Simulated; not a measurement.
# Stress against strain in TiB2

```
CELL_PARAMETERS angstrom
3.02920 0.00000 0.00000
-1.51460 2.62336 0.00000
0.00000 0.00000 3.22840
ATOMIC_POSITIONS crystal
Ti 0.00000 0.00000 0.00000
B 0.33333 0.66667 0.50000
B 0.66667 0.33333 0.50000
```

Atoms are numbered in the order listed.

The conventional cell has a = 3.029 Å, b = 3.029 Å, c = 3.228 Å, α = 90.00°, β = 90.00°, γ = 120.00°. Ti (atom 1) is surrounded by 12 B at 2.38 Å. Around B (atom 2) lie 3 B at 1.75 Å.

The cell comes from COD entry 2002799, which wasn't checked; take it as a given geometry.

The calculation used an electronic-structure code, DFT, PBEsol, all-electron LAPW, scalar-relativistic.

Numerical set-up: a Γ-centred 14×14×11 k mesh, Fermi–Dirac smearing of 0.03 eV, basis error target 1 meV/atom, no spin polarisation.

The strain is applied along the Cartesian axes of the cell as listed (γ is the engineering shear, twice εxy = εyz = εzx). Fractional coordinates are held (clamped ions).

σ is the change of stress from the unstrained cell, whose pressure is -5.19 GPa (positive in compression); in σ tension is positive, so slopes are stress–strain coefficients at that pressure. In a metal the k mesh adds noise.

Only quantities that a quadratic follows smoothly over the whole series are listed; rougher ones are left out.

```tsv
γ	σxy (GPa)	σyz (GPa)
-0.0200	-6.06	-5.29
0.0000	0.00	0.00
0.0100	2.92	2.54
0.0200	5.76	5.00
```

**Question.** Fit the series and read off the stiffness at zero strain.

**Answer.** Least-squares fits y = p0 + p1 x + p2 x² to the rows give σxy (GPa): p1 = 296, p2 = -380; σyz (GPa): p1 = 257, p2 = -370.

**Question.** One run, at γ = -0.0100, is withheld. Predict its row.

**Answer.** The fits give -2.99, -2.61; the run gave -3.00, -2.61.

Run times: 5 timed runs behind this (inputs of 3 atoms) took 26 s to 2.9 min of wall time each (median 2.8 min), on one thread of Arm Neoverse V1. Launch command: `dft run input.yaml --threads 1 --pin off --max-ram 4096MiB --backend cpu --events-out ev --progress --plain --runs-dir out`. The hosts were shared with other jobs. The program was a development build.
